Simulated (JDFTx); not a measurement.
The system is TaC.

```xyz
2
Lattice="0.0000 2.2230 2.2230 2.2230 0.0000 2.2230 2.2230 2.2230 0.0000" Properties=species:S:1:pos:R:3 pbc="T T T"
Ta    0.0000    0.0000    0.0000
C     2.2230    2.2230    2.2230
```

Below is the output of JDFTx 1.7.0 (patched build) for this cell. Logs are shortened: lines on timing, memory, paths and dates and some standing lists are left out, and cuts for length are marked.

```text
*************** JDFTx 1.7.0 (patched build) ***************

[... 9 lines left out ...]
---------- Initializing the Grid ----------
R =
[            0      4.20086      4.20086  ]
[      4.20086            0      4.20086  ]
[      4.20086      4.20086            0  ]
unit cell volume = 148.267
G =
[  -0.747845   0.747845   0.747845  ]
[   0.747845  -0.747845   0.747845  ]
[   0.747845   0.747845  -0.747845  ]
Minimum fftbox size, Smin = [  52  52  52  ]
Chosen fftbox size, S = [  54  54  54  ]

---------- Initializing tighter grid for wavefunction operations ----------
R =
[            0      4.20086      4.20086  ]
[      4.20086            0      4.20086  ]
[      4.20086      4.20086            0  ]
unit cell volume = 148.267
G =
[  -0.747845   0.747845   0.747845  ]
[   0.747845  -0.747845   0.747845  ]
[   0.747845   0.747845  -0.747845  ]
Minimum fftbox size, Smin = [  36  36  36  ]
Chosen fftbox size, S = [  36  36  36  ]

---------- Exchange Correlation functional ----------
Initalized PBEsol GGA exchange.
Initalized PBEsol GGA correlation.

---------- Setting up pseudopotentials ----------
Width of ionic core gaussian charges (only for fluid interactions / plotting) set to 0

Reading pseudopotential file 'pseudo/Ta.upf':
  'Ta' pseudopotential, 'PBESOL' functional
  Generated using ONCVPSP code by D. R. Hamann
  13 valence electrons, 4 orbitals, 8 projectors, 1001 radial grid points, with lMax = 3
    5S    l: 0   occupation:  2.0   eigenvalue: -2.683866
    5P    l: 1   occupation:  6.0   eigenvalue: -1.448529
    5D    l: 2   occupation:  3.0   eigenvalue: -0.133056
    6S    l: 0   occupation:  2.0   eigenvalue: -0.201047
  Core radius for overlap checks: 2.22 bohrs.

Reading pseudopotential file 'pseudo/C.upf':
  'C' pseudopotential, 'PBESOL' functional
  Generated using ONCVPSP code by D. R. Hamann
  4 valence electrons, 2 orbitals, 4 projectors, 1001 radial grid points, with lMax = 1
    2S    l: 0   occupation:  2.0   eigenvalue: -0.501565
    2P    l: 1   occupation:  2.0   eigenvalue: -0.192331
  Core radius for overlap checks: 1.21 bohrs.

[... 31 lines left out ...]
LCAOMinimize: Converged (|Delta F|<1.000000e-06 for 2 iters).

-------- Electronic minimization -----------
Will mix electronic density at each iteration.
	FillingsUpdate:  mu: +0.746216602  nElectrons: 17.000000
	FillingsUpdate:  mu: +0.732969640  nElectrons: 17.000000
SCF: Cycle:  0   F: -64.893239915468740   dF: -4.551e-02   |Residual|: 5.484e-02   |deigs|: 2.489e-02
	FillingsUpdate:  mu: +0.730741688  nElectrons: 17.000000
SCF: Cycle:  1   F: -64.894554303480703   dF: -1.314e-03   |Residual|: 2.422e-02   |deigs|: 8.776e-03
	FillingsUpdate:  mu: +0.728105038  nElectrons: 17.000000
SCF: Cycle:  2   F: -64.894756400232509   dF: -2.021e-04   |Residual|: 6.294e-03   |deigs|: 5.103e-03
	FillingsUpdate:  mu: +0.727595856  nElectrons: 17.000000
SCF: Cycle:  3   F: -64.894763103137393   dF: -6.703e-06   |Residual|: 1.701e-03   |deigs|: 1.014e-03
	FillingsUpdate:  mu: +0.727715486  nElectrons: 17.000000
SCF: Cycle:  4   F: -64.894764127654554   dF: -1.025e-06   |Residual|: 3.237e-04   |deigs|: 3.077e-04
	FillingsUpdate:  mu: +0.727692591  nElectrons: 17.000000
SCF: Cycle:  5   F: -64.894764244937832   dF: -1.173e-07   |Residual|: 1.198e-04   |deigs|: 8.000e-05
	FillingsUpdate:  mu: +0.727684450  nElectrons: 17.000000
SCF: Cycle:  6   F: -64.894764256018988   dF: -1.108e-08   |Residual|: 8.476e-05   |deigs|: 5.074e-05
	FillingsUpdate:  mu: +0.727689416  nElectrons: 17.000000
SCF: Cycle:  7   F: -64.894764261257151   dF: -5.238e-09   |Residual|: 1.728e-05   |deigs|: 1.302e-04
	FillingsUpdate:  mu: +0.727689374  nElectrons: 17.000000
SCF: Cycle:  8   F: -64.894764261779528   dF: -5.224e-10   |Residual|: 2.010e-05   |deigs|: 3.004e-05
	FillingsUpdate:  mu: +0.727689675  nElectrons: 17.000000
SCF: Cycle:  9   F: -64.894764261963886   dF: -1.844e-10   |Residual|: 1.674e-05   |deigs|: 1.061e-05
SCF: Converged (|Delta E|<1.000000e-09 for 2 iters).

Setting wave functions to eigenvectors of Hamiltonian
Converging empty states (this may take a while): |deigs|: 4.948e-05

# Stress tensor in Cartesian coordinates [Eh/a0^3]:
[  5.59597e-05            0            0  ]
[            0  5.59597e-05            0  ]
[            0            0  5.59597e-05  ]

# Ionic positions in lattice coordinates:
ion Ta   0.000000000000000   0.000000000000000   0.000000000000000 1
ion C   0.500000000000000   0.500000000000000   0.500000000000000 1

# Forces in Cartesian coordinates:
force Ta  -0.000000000000000   0.000000000000000  -0.000000000000000 1
force C   0.000000000000000  -0.000000000000000   0.000000000000000 1

# Energy components:
   Eewald =      -57.2222970290841531
       EH =        7.1814664918844819
     Eloc =      -29.7888932119822343
      Enl =        4.3263788803479333
      Exc =      -16.8741511961444814
 Exc_core =        6.2427272412145829
       KE =       21.2400927469909035
-------------------------------------
     Etot =      -64.8946760767729813
       TS =        0.0000881851909063
-------------------------------------
        F =      -64.8947642619638856

IonicMinimize: Iter:   0  F: -64.894764261963886  |grad|_K:        nan
IonicMinimize: None of the convergence criteria satisfied after 0 iterations.

#--- Lowdin population analysis ---
# oxidation-state Ta +0.788
# oxidation-state C -0.739

Dumping 'run.eigStats' ...
	eMin: -1.795544 at state 0 ( [ +0.000000 +0.000000 +0.000000 ] spin 0 )
	HOMO: +0.726336 at state 2 ( [ +0.000000 +0.000000 +0.200000 ] spin 0 )
	mu  : +0.727689
	LUMO: +0.733606 at state 25 ( [ +0.000000 +0.300000 -0.400000 ] spin 0 )
	eMax: +1.193998 at state 45 ( [ +0.200000 +0.400000 -0.300000 ] spin 0 )
	HOMO-LUMO gap: +0.007270
	Optical gap  : +0.029864 at state 2 ( [ +0.000000 +0.000000 +0.200000 ] spin 0 )
Done!
[note: the HOMO, LUMO and gaps printed at the end count levels as full or empty at half filling, so they show a gap where a level is partly filled]
```

**Question.** Write the input and the command behind it.

**Answer.** Single point with PBEsol, no spin polarisation. The files as run (others can give the same):

TaC.in
```
lattice \
    0.0000000000     4.2008611750     4.2008611750 \
    4.2008611750     0.0000000000     4.2008611750 \
    4.2008611750     4.2008611750     0.0000000000
coords-type Lattice
ion Ta     0.0000000000     0.0000000000     0.0000000000 1
ion C      0.5000000000     0.5000000000     0.5000000000 1

ion-species pseudo/Ta.upf
ion-species pseudo/C.upf
elec-cutoff 41 328
elec-ex-corr gga-PBEsol
kpoint-folding 10 10 10
elec-smearing Fermi 0.0018374661
elec-n-bands 14
electronic-SCF nIterations 100 energyDiffThreshold 1e-09
electronic-minimize nIterations 30 energyDiffThreshold 1e-7
converge-empty-states yes
forces-output-coords Cartesian

dump-name run.$VAR
dump End Ecomponents EigStats BandEigs Kpoints Forces Stress
```

Potentials or basis: PseudoDojo-SR-PBEsol-0.4.1-standard with smoothed tails.
Run with:
```sh
$ jdftx -c 1 -i TaC.in -o TaC.out
```

Timing: a run of the PBEsol single point behind this (2 atoms in its input) took 98 s on one thread of Arm Neoverse N1. The host was shared, so the time is rough.
